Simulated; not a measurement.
The system is TlBiSe2.

```
CELL_PARAMETERS angstrom
2.14116 1.23620 7.58498
-2.14116 1.23620 7.58498
0.00000 -2.47240 7.58498
ATOMIC_POSITIONS crystal
Bi 0.00000 0.00000 0.00000
Tl 0.50000 0.50000 0.50000
Se 0.26120 0.26120 0.26120
Se 0.73880 0.73880 0.73880
```

The cell comes from a database or a generator and needn't be the stable form of this composition.

| Property | Result |
| --- | --- |
| Program | unnamed code |
| Task | relaxation of cell and atoms |
| Functional | PBEsol |
| Potentials or basis | all-electron LAPW, scalar-relativistic |
| Basis error allowed | 0.002 eV/atom |
| k mesh | 7 × 7 × 7 |
| Occupations | fermi-dirac, width 0.05 eV |
| Spin | no spin polarisation |

At the start: volume 30.12 Å³/atom.

How do energy, volume and symmetry change on relaxing?

Over 6 steps the energy falls by 7.9 meV/atom and the volume is 28.74 Å³/atom (-4.6 %); space group R-3m (No. 166, to 0.05 Å).

Step by step:
```csv
step,energy change (eV),largest force (eV/Å),volume (Å³)
1,0.0000,0.0450,120.46
2,-0.0239,0.1885,115.05
3,-0.0303,0.0212,115.05
4,-0.0315,0.0019,115.10
5,-0.0316,0.0004,114.96
6,-0.0316,0.0004,114.96
```

Final structure:
```yaml
crystal:
  lattice:
    - [2.11939, 1.22363, 7.38838]
    - [-2.11939, 1.22363, 7.38838]
    - [0.00000, -2.44726, 7.38838]
  atoms:
    - { symbol: Bi, position: [0.00000, 0.00000, 0.00000] }
    - { symbol: Tl, position: [0.50000, 0.50000, 0.50000] }
    - { symbol: Se, position: [0.25907, 0.25907, 0.25907] }
    - { symbol: Se, position: [0.74093, 0.74093, 0.74093] }
```

The PBEsol cell relaxation behind this (4 atoms in its input) took 3.1 min of wall time on 2 threads of Intel Xeon at 2.5 GHz (Skylake/Cascade Lake), with a peak memory of 0.7 GiB. The command was `dft run input.yaml --threads 2 --pin off --max-ram 8192MiB --backend cpu --events-out ev --progress --plain --runs-dir out`. The host was shared with other jobs. The program was a development build.
